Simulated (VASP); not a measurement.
Crystal: HoSe.

```
CELL_PARAMETERS angstrom
0.00000 2.84000 2.84000
2.84000 0.00000 2.84000
2.84000 2.84000 0.00000
ATOMIC_POSITIONS crystal
Ho 0.00000 0.00000 0.00000
Se 0.50000 0.50000 0.50000
```

```yaml
Program: VASP 6.6.1
Task: relaxation of cell and atoms
Functional: PBE
Dispersion: D2
Potentials_or_basis: VASP PAW PBE potentials, release 64 (Ho, Se)
Cutoff: 600 eV
k_mesh: 6 × 6 × 6
Occupations: fermi-dirac, width 0.05 eV
Spin: collinear spin, ferromagnetic start
Starting_moments: "[4.0, 0.0] μB"
```

At the start: pressure -7.1 GPa; volume 22.91 Å³/atom.

How do energy, volume and symmetry change on relaxing?

Over 10 steps the energy falls by 47.0 meV/atom and the volume is 21.01 Å³/atom (-8.3 %); space group Fm-3m (No. 225, to 0.05 Å); moment 3.37 μB per cell.

The path:
| step | energy change (eV) | largest force (eV/Å) | pressure (GPa) | volume (Å³) |
| --- | --- | --- | --- | --- |
| 1 | 0.0000 | 0.0000 | -7.09 | 45.81 |
| 2 | -0.0300 | 0.0000 | 8.55 | 39.42 |
| 3 | -0.0940 | 0.0000 | -0.06 | 42.05 |
| 4 | -0.0939 | 0.0000 | 0.16 | 41.97 |
| 5 | -0.0939 | 0.0000 | -0.20 | 42.09 |
| 6 | -0.0940 | 0.0000 | 0.07 | 42.01 |
| 7 | -0.0940 | 0.0000 | -0.08 | 42.03 |
| 8 | -0.0940 | 0.0000 | -0.14 | 42.02 |
| 9 | -0.0940 | 0.0000 | -0.07 | 42.02 |
| 10 | -0.0940 | 0.0000 | 0.00 | 42.01 |

Final structure:
```xyz
2
Lattice="0.0000 2.7592 2.7592 2.7592 0.0000 2.7592 2.7592 2.7592 0.0000" Properties=species:S:1:pos:R:3 pbc="T T T"
Ho    0.0000    0.0000    0.0000
Se    2.7592    2.7592    2.7592
```

Caveat: the magnetic or orbital state may not be the lowest; atom-pairwise D2, TS and ULG terms overbind metals; without U or exact exchange the f levels are misplaced, which can close gaps and shift moments and volumes; pairwise dispersion overbinds metals, which lowers pressure and volume.

Timing: the PBE+D2 cell relaxation behind this (2 atoms in its input) took 6.1 min of wall time on one MPI rank of Intel Xeon 6975P-C (Granite Rapids). Launch command: `mpirun -np 1 vasp_std > vasp.out`. The host was shared with other jobs, which can slow a run.
